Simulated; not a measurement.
# AlClO: do energies and stresses tell the same story?

All numbers below come from DFT r2SCAN, scalar-relativistic, plane waves, PAW.

Plane waves to 500 eV, a k mesh through Γ of 8×6×4 on the computed 6-atom cell and Gaussian smearing (0.02 eV); no spin polarisation.

Relaxed cell: Pmmn, a = 3.148 Å, b = 3.620 Å, c = 8.084 Å, α = 90.00°, β = 90.00°, γ = 90.00°, 6 atoms in the primitive cell. Whether it is the stable form of this composition wasn't checked.

Energies at zero smearing and pressures from the stress tensor, at volumes with shape and atoms relaxed:
```csv
V (Å³/atom),E − E(first) (meV/atom),P (GPa)
14.434,0.00,1.826
14.895,-3.46,0.668
15.356,-4.32,0.007
15.816,-3.80,-0.284
16.277,-2.74,-0.400
```

Q: Check P = −dE/dV between neighbouring volumes, and get the bulk modulus from the pressures alone.

A: With 1 eV/Å³ = 160.2 GPa:
| middle V (Å³/atom) | −ΔE/ΔV (GPa) | mean P (GPa) |
| --- | --- | --- |
| 14.665 | 1.203 | 1.247 |
| 15.125 | 0.299 | 0.337 |
| 15.586 | -0.180 | -0.139 |
| 16.047 | -0.370 | -0.342 |

The two differ by 0.044 GPa at most. The mean of two end pressures misses the average over a step by about ΔV² P″/12, up to 0.045 GPa here; with that taken off 0.023 GPa remains. Around V = 15.356 Å³/atom, the two neighbours give B = −V ΔP/ΔV = 15.356 × 0.952 / 0.921 = 15.9 GPa, against B0 = 16.1 GPa from the Birch–Murnaghan fit of the energies, which describes these points poorly (B0' = 23.3).

The cell holds layers, and where no dispersion correction was added their binding is poorly described.

Cost: 6 runs of about 9.6 core-minutes in all, on Arm Neoverse V1 (shared hosts).